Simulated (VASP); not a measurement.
# SiO2 (P3_121) in VASP: a series of runs, part 2 of 2

VASP 6.6.1. The steps go on from the part before.

### 4 Single point, PBEsol

Contents of INCAR:

```
SYSTEM = SiO2
  PREC = Accurate
  ENCUT = 520
  EDIFF = 1E-7
  ISMEAR = 0
  SIGMA = 0.5
  LREAL = .False.
  LASPH = .True.
  NELM = 100
  ALGO = Normal
  ISIF = 2
  LWAVE = .False.
  LCHARG = .True.
  GGA = PS
  LELF = .True.
  LVHAR = .True.
```

Contents of KPOINTS:

```
Automatic mesh
0
Gamma
  6 6 4
  0 0 0
```

Contents of POSCAR:

```
SiO2
1.0
    4.9447900000      0.0000000000      0.0000000000
   -2.4724000000      4.2823200000      0.0000000000
    0.0000000000      0.0000000000      5.4395100000
Si O
3 6
Direct
    0.5307500000      0.0000000000      0.3333300000
    1.0000000000      0.5307500000      0.6666700000
    0.4692500000      0.4692500000      0.0000000000
    0.4125600000      0.1439300000      0.1177900000
    0.8560700000      0.2686300000      0.4511300000
    0.7313700000      0.5874400000      0.7844600000
    0.1439300000      0.4125600000      0.8822100000
    0.2686300000      0.8560700000      0.5488700000
    0.5874400000      0.7313700000      0.2155400000
```

Potentials or basis: VASP PAW PBE potentials, release 64 (Si, O).

Run with:

```
> cat potpaw_PBE.64/Si/POTCAR potpaw_PBE.64/O/POTCAR > POTCAR
> mpirun -np 1 vasp_std > vasp.out
```

OUTCAR:

```text
SYSTEM = SiO2
   PREC = Accurate
   ENCUT = 520
   EDIFF = 1E-7
   ISMEAR = 0
   LREAL = .False.
   LASPH = .True.
   NELM = 100
   ISIF = 2
   GGA = PS

 ion  position               nearest neighbor table
   1  0.531  0.000  0.333-   9 1.62   5 1.62   8 1.62   4 1.62   3 3.08   3 3.08   2 3.08   2 3.08

   2  0.000  0.531  0.667-   6 1.62   8 1.62   7 1.62   5 1.62   3 3.08   3 3.08   1 3.08   1 3.08

   3  0.469  0.469  0.000-   7 1.62   4 1.62   6 1.62   9 1.62   2 3.08   2 3.08   1 3.08   1 3.08

   4  0.413  0.144  0.118-   3 1.62   1 1.62
   5  0.856  0.269  0.451-   1 1.62   2 1.62
   6  0.731  0.587  0.784-   2 1.62   3 1.62
   7  0.144  0.413  0.882-   3 1.62   2 1.62
   8  0.269  0.856  0.549-   2 1.62   1 1.62
   9  0.587  0.731  0.216-   1 1.62   3 1.62

  LATTYP: Found a hexagonal cell.
 ALAT       =     4.9447900000
 C/A-ratio  =     1.1000487382

  Lattice vectors:

 A1 = (   4.9447900000,   0.0000000000,   0.0000000000)
 A2 = (  -2.4724000000,   4.2823200000,   0.0000000000)
 A3 = (   0.0000000000,   0.0000000000,   5.4395100000)

Analysis of symmetry for initial positions (statically):
=====================================================================
 Subroutine PRICEL returns:
 Original cell was already a primitive cell.

 Routine SETGRP: Setting up the symmetry group for a
 hexagonal supercell.

 Subroutine GETGRP returns: Found  2 space group operations
 (whereof  2 operations were pure point group operations)
 out of a pool of 24 trial point group operations.

The static configuration has the point symmetry C_2 .

Analysis of symmetry for dynamics (positions and initial velocities):
=====================================================================
 Subroutine PRICEL returns:
 Original cell was already a primitive cell.

 Routine SETGRP: Setting up the symmetry group for a
 hexagonal supercell.

[... 144 lines left out ...]
   LHFCALC =     F    Hartree Fock is set to
   AEXX    =    0.0000 exact exchange contribution
   IVDW    =     0    specifies the selected vdW correction
   LEPSILON=     F    determine dielectric tensor
   LRPA    =     F    only Hartree local field effects (RPA)
 non-spin polarized calculation
 Gauss-broadening in eV      SIGMA  =   0.50
  energy-cutoff  :      520.00
  volume of cell :      115.18
 maximum number of plane-waves:      3128
 NGX is ok and might be reduce to    40
   NGX = 19   NGY = 19   NGZ = 21

 number of electron      47.9999999 magnetization

 Free energy of the ion-electron system (eV)
  ---------------------------------------------------
  ext. energy  EPLUGINS =         0.00000000
  ---------------------------------------------------
  free energy    TOTEN  =       -74.00830065 eV

  energy without entropy =      -74.00830065  energy(sigma->0) =      -74.00830065

 E-fermi :   3.1050     XC(G=0):  -9.3548

 val. band max:        0.8785264636   @ k =   0.3333   0.3333   0.0000
 cond. band min:       6.5942743354   @ k =   0.0000   0.0000   0.0000
 fundamental gap:      5.7157478718
 Fermi energy:         3.1050214776

 k-point     1 :       0.0000    0.0000    0.0000
  band No.  band energies     occupation
      1     -18.3877      2.00000
      2     -16.8768      2.00000
      3     -16.8767      2.00000
      4     -16.2344      2.00000
      5     -16.2126      2.00000
      6     -16.2124      2.00000
[... 757 lines left out ...]
     28      10.6130      0.00000
     29      11.0632      0.00000

 [... further k-points ...]

------------------------ aborting loop because EDIFF is reached ----------------------------------------

  FORCE on cell =-STRESS in cart. coord.  units (eV):
  Direction    XX          YY          ZZ          XY          YZ          ZX
  --------------------------------------------------------------------------------------
  -------------------------------------------------------------------------------------
  Total        0.1908537      0.1901779      0.2066712     -0.0005860      0.0000994     -0.0001722
  in kB        2.6547553      2.6453548      2.8747743     -0.0081509      0.0013828     -0.0023952
  external PRESSURE =       2.7249615 kB  Pullay stress =       0.0000000 kB

 VOLUME and BASIS-vectors are now :
 -----------------------------------------------------------------------------
  energy-cutoff  :      520.00
  volume of cell :      115.18
      direct lattice vectors                 reciprocal lattice vectors
     4.944790000  0.000000000  0.000000000     0.202233057  0.116759376  0.000000000
    -2.472400000  4.282320000  0.000000000     0.000000000  0.233518280  0.000000000
     0.000000000  0.000000000  5.439510000     0.000000000  0.000000000  0.183840089

 POSITION                                       TOTAL-FORCE (eV/Angst)
 -----------------------------------------------------------------------------------
      2.62445      0.00000      1.81315        -0.002064      0.000347      0.000537
     -1.31223      2.27284      3.62636         0.001332     -0.001614     -0.000537
      1.16017      2.00948      0.00000         0.001208      0.002093      0.000000
      1.68417      0.61635      0.64072        -0.004750     -0.002113     -0.001783
      3.56893      1.15036      2.45393         0.003888     -0.003625     -0.002338
      2.16408      2.51561      4.26708         0.000684      0.005291     -0.002427
     -0.30831      1.76671      4.79879         0.000545     -0.005170      0.001783
     -0.78823      3.66597      2.98558        -0.005084      0.001554      0.002338
      1.09653      3.13196      1.17243         0.004240      0.003238      0.002427
 -----------------------------------------------------------------------------------
    total drift:                               -0.000333      0.000193     -0.000000

  FREE ENERGIE OF THE ION-ELECTRON SYSTEM (eV)
  ---------------------------------------------------
  free  energy   TOTEN  =       -74.0083006521 eV

  energy  without entropy=      -74.0083006519  energy(sigma->0) =      -74.00830065
```

It took 1.9 min on 1 thread of AMD EPYC 9R14 (Zen 4), shared host; peak memory 0.27 GiB.

Results:

```
Free energy            : -74.0083 eV
Pressure               : 0.3 GPa
Largest force          : 0.006 eV/Å
Band gap on the k mesh : 5.72 eV, indirect (least direct gap 6.03 eV)
```

Forces in eV/Å, atoms in the order of the input:
```
Si  -0.002  0.000  0.001
Si   0.001 -0.002 -0.001
Si   0.001  0.002  0.000
O   -0.005 -0.002 -0.002
O    0.004 -0.004 -0.002
O    0.001  0.005 -0.002
O    0.001 -0.005  0.002
O   -0.005  0.002  0.002
O    0.004  0.003  0.002
```

Caveat: the PAW data sets were made with another functional, which shifts forces and pressure a little; the cell was measured hot, at 923 K.

### 5 Single point, PBEsol

INCAR, as its differences from that of step 4:

```diff
@@ -2,6 +2,6 @@
   PREC = Accurate
-  ENCUT = 520
+  ENCUT = 900
   EDIFF = 1E-7
   ISMEAR = 0
-  SIGMA = 0.5
+  SIGMA = 0.02
   LREAL = .False.
```

KPOINTS is that of step 4.

POSCAR is that of step 4.

Potentials or basis: VASP PAW PBE potentials, release 64 (Si, O_h).

Run with:

```
> cat potpaw_PBE.64/Si/POTCAR potpaw_PBE.64/O_h/POTCAR > POTCAR
> mpirun -np 1 vasp_std > vasp.out
```

It took 3.9 min on 1 thread of AMD EPYC 9R14 (Zen 4), shared host; peak memory 0.46 GiB.

Results (log left out):

```
Free energy            : -74.1425 eV
Pressure               : -0.4 GPa
Largest force          : 0.019 eV/Å
Band gap on the k mesh : 5.73 eV, indirect (least direct gap 6.04 eV)
```

Forces in eV/Å, atoms in the order of the input:
```
Si  -0.015  0.000  0.001
Si   0.008 -0.013 -0.001
Si   0.008  0.014  0.000
O   -0.015 -0.008 -0.008
O    0.014 -0.009 -0.009
O    0.001  0.017 -0.008
O    0.001 -0.017  0.008
O   -0.015  0.007  0.009
O    0.014  0.009  0.008
```

Levels at points of the mesh, in eV from the valence-band top:
```tsv
k point	band 22	band 23	band 24	band 25	band 26	band 27
(0.00, 0.00, 0.00)	-0.71	-0.31	-0.31	5.73	9.05	9.05
(0.50, 0.00, 0.00)	-0.76	-0.27	-0.04	7.97	8.73	9.40
(0.50, 0.50, 0.00)	-0.76	-0.27	-0.04	7.97	8.73	9.40
(0.00, 0.00, 0.50)	-0.23	-0.23	-0.08	7.68	7.68	8.82
(0.50, 0.00, 0.50)	-0.85	-0.59	-0.18	8.55	9.08	9.41
(0.50, 0.50, 0.50)	-0.85	-0.59	-0.18	8.55	9.08	9.41
```

Caveat: the cutoff is under 1.25 times the usual one of these potentials, so pressure, stress and relaxed cells hold a basis-set (Pulay) error; the PAW data sets were made with another functional, which shifts forces and pressure a little; the cell was measured hot, at 923 K. As with any semilocal functional, this PBEsol gap is likely too small.

### 6 Single point, r2SCAN

INCAR, as its differences from that of step 5:

```diff
@@ -2,3 +2,3 @@
   PREC = Accurate
-  ENCUT = 900
+  ENCUT = 520
   EDIFF = 1E-7
@@ -13,3 +13,4 @@
   LCHARG = .True.
-  GGA = PS
+  METAGGA = R2SCAN
+  LMIXTAU = .True.
   LELF = .True.
```

KPOINTS is that of step 5.

POSCAR is that of step 5.

Potentials or basis: VASP PAW PBE potentials, release 64 (Si, O).

Run with:

```
> cat potpaw_PBE.64/Si/POTCAR potpaw_PBE.64/O/POTCAR > POTCAR
> mpirun -np 1 vasp_std > vasp.out
```

Wall time 11 min (1 thread of AMD EPYC 9R14 (Zen 4), shared host); peak memory 0.29 GiB.

It converged, with:

```
Free energy            : -89.4185 eV
Pressure               : -2.7 GPa
Largest force          : 0.191 eV/Å
Band gap on the k mesh : 6.49 eV, indirect (least direct gap 6.79 eV)
```

Forces in eV/Å, atoms in the order of the input:
```
Si   0.026  0.000  0.001
Si  -0.013  0.023 -0.001
Si  -0.013 -0.022  0.000
O    0.090  0.142  0.091
O   -0.168  0.007  0.091
O    0.078 -0.149  0.090
O    0.077  0.149 -0.091
O    0.090 -0.142 -0.091
O   -0.168 -0.007 -0.090
```

Levels at points of the mesh, in eV from the valence-band top:
| k point | band 21 | band 22 | band 23 | band 24 | band 25 | band 26 | band 27 | band 28 |
| --- | --- | --- | --- | --- | --- | --- | --- | --- |
| (0.00, 0.00, 0.00) | -1.01 | -0.71 | -0.30 | -0.30 | 6.49 | 9.98 | 9.98 | 10.51 |
| (0.50, 0.00, 0.00) | -1.02 | -0.76 | -0.27 | -0.04 | 8.84 | 9.59 | 10.36 | 10.41 |
| (0.50, 0.50, 0.00) | -1.02 | -0.76 | -0.27 | -0.04 | 8.84 | 9.59 | 10.36 | 10.41 |
| (0.00, 0.00, 0.50) | -1.21 | -0.23 | -0.23 | -0.09 | 8.49 | 8.49 | 9.68 | 10.52 |
| (0.50, 0.00, 0.50) | -0.88 | -0.84 | -0.60 | -0.19 | 9.58 | 10.06 | 10.24 | 10.44 |
| (0.50, 0.50, 0.50) | -0.88 | -0.84 | -0.60 | -0.19 | 9.58 | 10.06 | 10.24 | 10.44 |

Caveat: the PAW data sets were made with another functional, which shifts forces and pressure a little; the cell was measured hot, at 923 K. r2SCAN opens gaps a little over a GGA but as a rule still falls short of measured ones.

### 7 Summary

| level | potentials or basis | k mesh | cutoff (eV) | smearing | gap on the mesh (eV) | pressure (GPa) | largest force (eV/Å) |
| --- | --- | --- | --- | --- | --- | --- | --- |
| PBEsol | VASP PAW PBE potentials, release 64 (Si, O) | 6 × 6 × 4 | 700 | gaussian 0.02 eV | 5.72 | 0.0 | 0.01 |
| PBEsol | VASP PAW PBE potentials, release 64 (Si, O) | 9 × 9 × 6 | 520 | gaussian 0.02 eV | 5.72 | 0.3 | 0.01 |
| PBEsol | VASP PAW PBE potentials, release 64 (Si, O) | 6 × 6 × 4 | 520 | gaussian 0.5 eV | 5.72 | 0.3 | 0.01 |
| PBEsol | VASP PAW PBE potentials, release 64 (Si, O_h) | 6 × 6 × 4 | 900 | gaussian 0.02 eV | 5.73 | -0.4 | 0.02 |
| r2SCAN | VASP PAW PBE potentials, release 64 (Si, O) | 6 × 6 × 4 | 520 | gaussian 0.02 eV | 6.49 | -2.7 | 0.19 |

Alike in all rows: task single point; no spin polarisation; cell as given.

Caveats: the PAW data sets were made with another functional, which shifts forces and pressure a little; the cell was measured hot, at 923 K; an odd mesh through Γ misses points on the zone boundary, where band edges often lie (some runs); the cutoff is under 1.25 times the usual one of these potentials, so pressure, stress and relaxed cells hold a basis-set (Pulay) error (some runs).

Absolute energies hang on the potentials; compare differences alone.
